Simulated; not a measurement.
# Calculated with an electronic-structure code: GeRh, vacancy hop by nudged elastic band

Launch command:

```bash
dft run input.yaml --threads 4 --pin off --max-ram 8192MiB --backend cpu --events-out ev --progress --plain --runs-dir out
```

The input file (plane waves):

```yaml
crystal:
  lattice:
    - [6.49025245, 0.0, 0.0]
    - [0.0, 5.70901836, 0.0]
    - [0.0, 0.0, 6.5102841]
  atoms:
    - { symbol: Rh, position: [0.20508912, 0.01107051, 0.1254752] }
    - { symbol: Rh, position: [0.80512905, 0.99393526, 0.36905192] }
    - { symbol: Rh, position: [0.69916974, 0.49365882, 0.3775417] }
    - { symbol: Rh, position: [0.29704058, 0.51091008, 0.12979419] }
    - { symbol: Ge, position: [0.56499119, 0.19034848, 0.12320392] }
    - { symbol: Ge, position: [0.43476822, 0.81095351, 0.37424201] }
    - { symbol: Ge, position: [0.06593985, 0.30463255, 0.37745842] }
    - { symbol: Ge, position: [0.9385623, 0.69092749, 0.11891775] }
    - { symbol: Rh, position: [0.79548025, 0.99157553, 0.87941882] }
    - { symbol: Rh, position: [0.69950961, 0.496345, 0.87208094] }
    - { symbol: Rh, position: [0.29379589, 0.50141707, 0.6230126] }
    - { symbol: Ge, position: [0.56661373, 0.1894136, 0.62721122] }
    - { symbol: Ge, position: [0.43595418, 0.80619594, 0.87708951] }
    - { symbol: Ge, position: [0.06509805, 0.30347026, 0.87018335] }
    - { symbol: Ge, position: [0.93892518, 0.69196122, 0.62967267] }
kpoints:
  mp_grid: { grid: [2, 3, 2] }
magnetization:
  spin_polarized: false
scf:
  occupations: { method: gaussian, width: 0.1 }
hamiltonian:
  pseudopotentials: { kind: paw }
  xc: pbe
basis:
  ecutwfc: 420
neb:
  images: 3
  relax_end_points: true
  climbing: true
  f_tol: 0.05
  max_iterations: 40
  order_check: false
  final_atoms:
    - { symbol: Rh, position: [0.20508912, 0.01107051, 0.1254752] }
    - { symbol: Rh, position: [1.19925685, 1.00802564, 0.62559127] }
    - { symbol: Rh, position: [0.69916974, 0.49365882, 0.3775417] }
    - { symbol: Rh, position: [0.29704058, 0.51091008, 0.12979419] }
    - { symbol: Ge, position: [0.56499119, 0.19034848, 0.12320392] }
    - { symbol: Ge, position: [0.43476822, 0.81095351, 0.37424201] }
    - { symbol: Ge, position: [0.06593985, 0.30463255, 0.37745842] }
    - { symbol: Ge, position: [0.9385623, 0.69092749, 0.11891775] }
    - { symbol: Rh, position: [0.79548025, 0.99157553, 0.87941882] }
    - { symbol: Rh, position: [0.69950961, 0.496345, 0.87208094] }
    - { symbol: Rh, position: [0.29379589, 0.50141707, 0.6230126] }
    - { symbol: Ge, position: [0.56661373, 0.1894136, 0.62721122] }
    - { symbol: Ge, position: [0.43595418, 0.80619594, 0.87708951] }
    - { symbol: Ge, position: [0.06509805, 0.30347026, 0.87018335] }
    - { symbol: Ge, position: [0.93892518, 0.69196122, 0.62967267] }
```

Origin of the cell: a database entry, scaled a little.

The cell is 1×1×2 cells of GeRh with one Rh taken out; atom 2 (Rh) hops into the empty site, 3.06 Å away before the end points are relaxed. All atoms were shaken by about 0.02 Å first.

Output (shortened):

```
Warning: neb: disabling space-group detection — the band's intermediate images generally break the endpoint symmetry, so no spatial operation reduces the k-mesh or symmetrises the density, ex […]
Pseudopotentials: kind: paw
Pseudopotential: Rh, paw, valence charge 17, recommended cutoff 420 eV (normal), Rh.paw
Pseudopotential: Ge, paw, valence charge 14, recommended cutoff 420 eV (normal), Ge.paw
Functional definition: PBE
  exchange = pbe_x(kappa = kappa, mu = beta*pi^2/3)
  correlation = pbe_c(beta = beta)
parallel-image band execution: 3 concurrent image workers
NEB image 0
Crystal: 15 atoms, lattice volume = 241.225 Å³
Basis set: ecut = 420 eV, 4727 PW (Γ), exchange–correlation on 90×80×90 points (8 copies of the dense FFT grid, shifted against one another)
Bands: 139, of which v1, the nominal top of the filled ones, is band 116 counted from 1 (115 counted from 0)
[… 6 lines left out …]
Initial density: superposition of atomic densities (neutral atoms: chi_scale 0, normalization atom), corrected by the library's trained network
Functional: x = pbe(κ = 0.804, μ = 0.219515), c = pbe(β = 0.066725)
SCF iter   1: F=—  HF=-79186.612229 eV  Δρ=9.48e-3  dr2=1.27e-1  defer=51
SCF iter   2: F=—  HF=-79186.606334 eV  Δρ=5.13e-3  dr2=4.39e-2  defer=57
SCF iter   3: F=—  HF=-79186.599828 eV  Δρ=1.18e-3  dr2=3.46e-3  defer=57
[… 3 lines left out …]
SCF iter   7: F=—  HF=-79186.599142 eV  Δρ=3.77e-5  dr2=5.13e-6  defer=57
SCF iter   8: F=—  HF=-79186.599141 eV  Δρ=1.70e-5  dr2=9.15e-7  defer=57
SCF iter   9: F=-79186.599141 eV  HF=-79186.599141 eV  Δρ=4.71e-6  dr2=7.84e-8
NEB iter   1: max|band force component| = 1.279e1 eV/Å  barrier→ = 7.2154 eV  barrier← = 7.2154 eV  Δτ_max = 0.2000 Å  (57 SCF iters)
NEB iter   2: max|band force component| = 4.230e0 eV/Å  barrier→ = 3.2998 eV  barrier← = 3.2999 eV  Δτ_max = 0.1230 Å  (30 SCF iters)
NEB iter   3: max|band force component| = 1.683e0 eV/Å  barrier→ = 2.3827 eV  barrier← = 2.3827 eV  Δτ_max = 0.0932 Å  (27 SCF iters)
NEB iter   4: max|band force component| = 2.928e-1 eV/Å  barrier→ = 2.1388 eV  barrier← = 2.1388 eV  CI = image 2  Δτ_max = 0.0422 Å  (27 SCF iters)
NEB iter   5: max|band force component| = 9.297e-2 eV/Å  barrier→ = 2.1096 eV  barrier← = 2.1096 eV  CI = image 2  Δτ_max = 0.0328 Å  (24 SCF iters)
NEB iter   6: max|band force component| = 7.254e-2 eV/Å  barrier→ = 2.1005 eV  barrier← = 2.1005 eV  CI = image 2  Δτ_max = 0.0260 Å  (22 SCF iters)
NEB iter   7: max|band force component| = 5.686e-2 eV/Å  barrier→ = 2.0971 eV  barrier← = 2.0972 eV  CI = image 2  Δτ_max = 0.0373 Å  (21 SCF iters)
NEB iter   8: max|band force component| = 1.805e-2 eV/Å  barrier→ = 2.0944 eV  barrier← = 2.0945 eV  CI = image 2  Δτ_max = 0.0000 Å  (22 SCF iters)
--- NEB band (5 images, 8 band iterations, 230 SCF iterations, 76 more in tests of the images' electronic states and relaxations of end points) ---
  forward barrier  = 2.094420 eV
  backward barrier = 2.094462 eV
  lagrangian_above_aufbau_ev (what the smearing adds, to first order; not taken off the barriers): saddle image -0.039550 eV, end points -0.017240 and -0.017138 eV
  climbing image's point = of an order that was not read
  energies are F+E_penalty+E_count in eV, relative to image 0
  image     s (Å)  Δ vs image 0  max|band force component| (eV/Å)
      0    0.0000      0.000000                                 —
      1    0.9166      1.070622                          1.805e-2
  *   2    1.8332      2.094420                          1.282e-2
      3    2.7524      1.077740                          1.783e-2
      4    3.6715     -0.000041                                 —
```

The converged band:

```csv
image,path over all atoms (Å),ΔF (eV),Rh x,y,z (Å)
0,0.00,0.000,5.20,5.68,2.46
1,0.92,1.071,5.75,5.69,2.84
2,1.83,2.094,6.49,5.70,3.25
3,2.75,1.078,7.23,5.72,3.67
4,3.67,0.000,7.78,5.73,4.05
```

Relaxed start, forces in eV/Å:

```xyz
15
Lattice="6.490 0.000 0.000 0.000 5.709 0.000 0.000 0.000 6.510" Properties=species:S:1:pos:R:3:forces:R:3 pbc="T T T" image=0
Rh    1.289   -0.003    0.814    0.000   -0.001    0.001
Rh    5.200    5.680    2.457   -0.002    0.001    0.007
Rh    4.535    2.847    2.479   -0.006    0.003   -0.003
Rh    1.923    2.863    0.814    0.005   -0.002    0.000
Ge    3.679    1.116    0.814    0.002    0.002    0.000
Ge    2.784    4.624    2.495   -0.003    0.000   -0.005
Ge    0.453    1.698    2.502    0.002   -0.001    0.004
Ge    6.059    3.897    0.813    0.003    0.000    0.001
Rh    5.200    5.680    5.680    0.000    0.001   -0.007
Rh    4.535    2.847    5.658   -0.005    0.003    0.002
Rh    1.935    2.889    4.069    0.009   -0.002    0.001
Ge    3.651    1.106    4.068   -0.002    0.002    0.002
Ge    2.784    4.624    5.643   -0.001   -0.002    0.003
Ge    0.452    1.698    5.636    0.002   -0.001   -0.005
Ge    6.185    4.031    4.069   -0.004   -0.003    0.000
```

Highest image (2), forces in eV/Å:

```xyz
15
Lattice="6.490 0.000 0.000 0.000 5.709 0.000 0.000 0.000 6.510" Properties=species:S:1:pos:R:3:forces:R:3 pbc="T T T" image=2
Rh    1.347    0.036    0.766   -0.005   -0.001    0.006
Rh    6.490    5.704    3.252   -0.004    0.004    0.002
Rh    4.451    2.886    2.401   -0.006    0.011   -0.001
Rh    1.910    2.897    0.592    0.005   -0.012    0.000
Ge    3.629    1.089    0.881    0.006   -0.005   -0.012
Ge    2.567    4.684    2.612    0.013    0.002   -0.001
Ge    0.454    2.043    2.231   -0.004   -0.010   -0.013
Ge    5.959    4.237    1.048    0.003    0.000    0.010
Rh    5.147    5.669    5.745    0.001    0.001   -0.003
Rh    4.582    2.809    5.923   -0.005    0.011   -0.001
Rh    2.042    2.820    4.113    0.005   -0.008    0.000
Ge    3.924    1.022    3.901   -0.009   -0.004    0.001
Ge    2.865    4.616    5.632   -0.005    0.005    0.011
Ge    0.535    1.467    5.463   -0.002   -0.001   -0.011
Ge    6.039    3.661    4.284    0.007    0.009    0.010
```

Relaxed end, forces in eV/Å:

```xyz
15
Lattice="6.490 0.000 0.000 0.000 5.709 0.000 0.000 0.000 6.510" Properties=species:S:1:pos:R:3:forces:R:3 pbc="T T T" image=4
Rh    1.293    0.024    0.834   -0.001    0.000   -0.002
Rh    7.784    5.733    4.053    0.000    0.001    0.003
Rh    4.556    2.815    2.444    0.005    0.001    0.000
Rh    1.959    2.856    0.854   -0.003    0.002   -0.001
Ge    3.709    1.080    0.869    0.001    0.001   -0.001
Ge    2.842    4.598    2.444   -0.002    0.000    0.000
Ge    0.308    1.674    2.444    0.002    0.000    0.000
Ge    6.040    4.007    0.878    0.000    0.001   -0.001
Rh    5.205    5.708    5.699    0.000   -0.001    0.000
Rh    4.569    2.843    5.699    0.002    0.000    0.000
Rh    1.959    2.856    4.034   -0.002    0.001    0.000
Ge    3.709    1.080    4.019    0.000    0.000    0.001
Ge    2.813    4.588    5.699   -0.003   -0.002    0.000
Ge    0.434    1.807    5.699    0.000   -0.003    0.001
Ge    6.040    4.007    4.010    0.000    0.000    0.001
```

Barrier of this path: 2.09 eV forwards, 2.09 eV backwards, after 8 band iterations.

Caveats: no moments, though an odd count or open d shells may carry them; the k mesh is coarse if the cell is a metal; a small cell with a neutral vacancy and no spin, whose shape can make like sites unlike; the cell is held at a rescaled volume, and strain moves barriers; the hop was drawn among near neighbours and need not be the easiest path; few images and a loose tolerance, and neither the top nor the ends were tested for their order.

The run took 4.8 min on 4 threads of Arm Neoverse V2 (shared host), peak memory 1.6 GiB, from the program's own first density.
